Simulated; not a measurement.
MgTe: the gap under pressure

MgTe, P6_3mc, a = 4.609 Å, c = 7.498 Å. The program: PBE, PAW, 420 eV, Γ-centred 9×9×4 mesh on 4 atoms, Gaussian smearing 0.02 eV; no spin polarisation. Cell and atoms are relaxed at each pressure, and no other structure is tried, so the rows at high pressure may lie past a change of phase. The gap is sought over the whole zone. The pressures are the targets, met within 0.04 GPa.

| P (GPa) | gap y (eV) |
| --- | --- |
| -2.0 | ? |
| 0.0 | 2.369 |
| 2.0 | 2.607 |
| 5.0 | 2.911 |
| 10.0 | 3.059 |
| 20.0 | 2.871 |
| 40.0 | 0.569 |

Task: Fit y = E0 + αP + βP² to the other rows and predict the missing gap.

Result: Least squares on the rows shown. y = 2.4321 + 0.096195 P − 0.0035761 P². So α = 96.2 meV/GPa, but the rows at 0 and 2 GPa alone give 119 meV/GPa, so the parabola doesn't give the slope at zero pressure. With a term in P³ added, the coefficient of P becomes 0.1268, 32 % more, which shows how far this figure hangs on the form. At P = -2.0 the fit asked for gives 2.225 eV. The run gave 2.076 eV, so the fit is 0.149 eV too high, 6 % of the span of the series, against an rms of 0.050 eV on the fitted rows. The row lies outside the fitted range. With a term in P³ added, a fit to the same known rows predicts 2.102 eV, so most of the miss is curvature that the known rows already hold. Also, among the fitted rows a band edge sits at another point of the zone at 10, 20, 40 GPa than at zero pressure, so one curve spans more than one gap, which can bend the series.

Spin-orbit coupling is left out, which matters for the bands of heavy elements. Semilocal functionals give gaps under the measured ones; changes of the gap mostly carry over better.

Time and hardware: 14 of the runs behind this (inputs of 4 atoms) took 15 s to 2.1 min of wall time each (median 43 s), on one thread of Arm Neoverse V1. Among them: PBE cell relaxation, 67 s. Launch command: `dft run input.yaml --threads 1 --pin off --max-ram 2560MiB --backend cpu --events-out ev --progress --plain --runs-dir out`. The hosts were shared with other jobs. The program was a development build.
